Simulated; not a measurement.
## GaNi3 (Pm-3m): majority and minority states

Geometry: a structure from the Materials Project; nothing is relaxed.

Settings: PBE, 8×8×8 k mesh, Fermi–Dirac smearing of 0.08 eV. LAPW is all-electron LAPW. Site moments are integrated in spheres about the atoms.

The run was typed so:

```yaml
crystal:
  lattice:
    - [3.5365384233, 0.0, 0.0]
    - [0.0, 3.5365384233, 0.0]
    - [0.0, 0.0, 3.5365384233]
  atoms:
    - { symbol: Ga, position: [0.0, 0.0, 0.0] }
    - { symbol: Ni, position: [0.5, 0.0, 0.5], spin: 0.2 }
    - { symbol: Ni, position: [0.0, 0.5, 0.5], spin: 0.2 }
    - { symbol: Ni, position: [0.5, 0.5, 0.0], spin: 0.2 }
magnetization:
  spin_polarized: true
kpoints:
  mp_grid: { grid: [8, 8, 8] }
scf:
  occupations: { method: fermi_dirac, width: 0.08 }
  lower_state_search: "off"
hamiltonian:
  xc: pbe
  pseudopotentials: { kind: all_electron, lapw: { basis_error: 0.001 } }
output:
  forces: true
  stress: true
  eigenvalues: false
  populations: true
  dos: { projected: true, de: 0.1, e_range: [-8, 5] }
```

Command: `dft run input.yaml --threads 2 --pin off --max-ram 6144MiB --backend cpu --events-out ev --progress --plain --runs-dir out`

Density of states, smoothed by a Gaussian of 0.15 eV:

```json
{"E − E_F (eV)": "-7.00", "majority (states/eV/cell)": "0.28", "minority (states/eV/cell)": "0.27"}
{"E − E_F (eV)": "-6.60", "majority (states/eV/cell)": "0.11", "minority (states/eV/cell)": "0.11"}
{"E − E_F (eV)": "-6.20", "majority (states/eV/cell)": "0.20", "minority (states/eV/cell)": "0.19"}
{"E − E_F (eV)": "-5.80", "majority (states/eV/cell)": "0.34", "minority (states/eV/cell)": "0.33"}
{"E − E_F (eV)": "-5.40", "majority (states/eV/cell)": "0.65", "minority (states/eV/cell)": "0.61"}
{"E − E_F (eV)": "-5.00", "majority (states/eV/cell)": "0.78", "minority (states/eV/cell)": "0.74"}
{"E − E_F (eV)": "-4.60", "majority (states/eV/cell)": "0.96", "minority (states/eV/cell)": "0.90"}
{"E − E_F (eV)": "-4.20", "majority (states/eV/cell)": "0.99", "minority (states/eV/cell)": "0.88"}
{"E − E_F (eV)": "-3.80", "majority (states/eV/cell)": "1.07", "minority (states/eV/cell)": "1.04"}
{"E − E_F (eV)": "-3.40", "majority (states/eV/cell)": "3.50", "minority (states/eV/cell)": "1.99"}
{"E − E_F (eV)": "-3.00", "majority (states/eV/cell)": "3.59", "minority (states/eV/cell)": "3.41"}
{"E − E_F (eV)": "-2.60", "majority (states/eV/cell)": "3.56", "minority (states/eV/cell)": "3.92"}
{"E − E_F (eV)": "-2.20", "majority (states/eV/cell)": "4.20", "minority (states/eV/cell)": "2.97"}
{"E − E_F (eV)": "-1.80", "majority (states/eV/cell)": "2.59", "minority (states/eV/cell)": "4.16"}
{"E − E_F (eV)": "-1.40", "majority (states/eV/cell)": "3.55", "minority (states/eV/cell)": "2.54"}
{"E − E_F (eV)": "-1.00", "majority (states/eV/cell)": "6.59", "minority (states/eV/cell)": "5.92"}
{"E − E_F (eV)": "-0.60", "majority (states/eV/cell)": "4.36", "minority (states/eV/cell)": "5.34"}
{"E − E_F (eV)": "-0.20", "majority (states/eV/cell)": "2.67", "minority (states/eV/cell)": "3.02"}
{"E − E_F (eV)": "0.20", "majority (states/eV/cell)": "0.51", "minority (states/eV/cell)": "1.88"}
{"E − E_F (eV)": "0.60", "majority (states/eV/cell)": "0.35", "minority (states/eV/cell)": "0.33"}
{"E − E_F (eV)": "1.00", "majority (states/eV/cell)": "0.81", "minority (states/eV/cell)": "0.55"}
{"E − E_F (eV)": "1.40", "majority (states/eV/cell)": "0.92", "minority (states/eV/cell)": "1.03"}
{"E − E_F (eV)": "1.80", "majority (states/eV/cell)": "0.64", "minority (states/eV/cell)": "0.80"}
{"E − E_F (eV)": "2.20", "majority (states/eV/cell)": "0.52", "minority (states/eV/cell)": "0.56"}
{"E − E_F (eV)": "2.60", "majority (states/eV/cell)": "0.52", "minority (states/eV/cell)": "0.53"}
{"E − E_F (eV)": "3.00", "majority (states/eV/cell)": "0.51", "minority (states/eV/cell)": "0.53"}
{"E − E_F (eV)": "3.40", "majority (states/eV/cell)": "0.47", "minority (states/eV/cell)": "0.48"}
{"E − E_F (eV)": "3.80", "majority (states/eV/cell)": "0.36", "minority (states/eV/cell)": "0.39"}
{"E − E_F (eV)": "4.20", "majority (states/eV/cell)": "0.33", "minority (states/eV/cell)": "0.32"}
```

What spin moment does the cell carry?

0.63 μB. Site moments (μB): Ga1 -0.02, Ni2 0.23, Ni3 0.23, Ni4 0.23.

Löwdin populations of d and f shells (filled inner shells left out):

| shell | up | down |
| --- | --- | --- |
| Ni2 3d | 4.54 | 4.31 |
| Ni3 3d | 4.54 | 4.31 |
| Ni4 3d | 4.54 | 4.31 |

The runs typed with the search for lower states off end where their start leads. None of this fixes the real material's magnetic order: only patterns that fit the cell were computed, without spin fluctuations and on one mesh and smearing, with a functional that can overstate moments.

Cost: the run behind this (4 atoms in its input) took 78 s on 2 threads of Arm Neoverse V1, with a peak memory of 0.71 GiB. The host was shared, and the program was a development build.
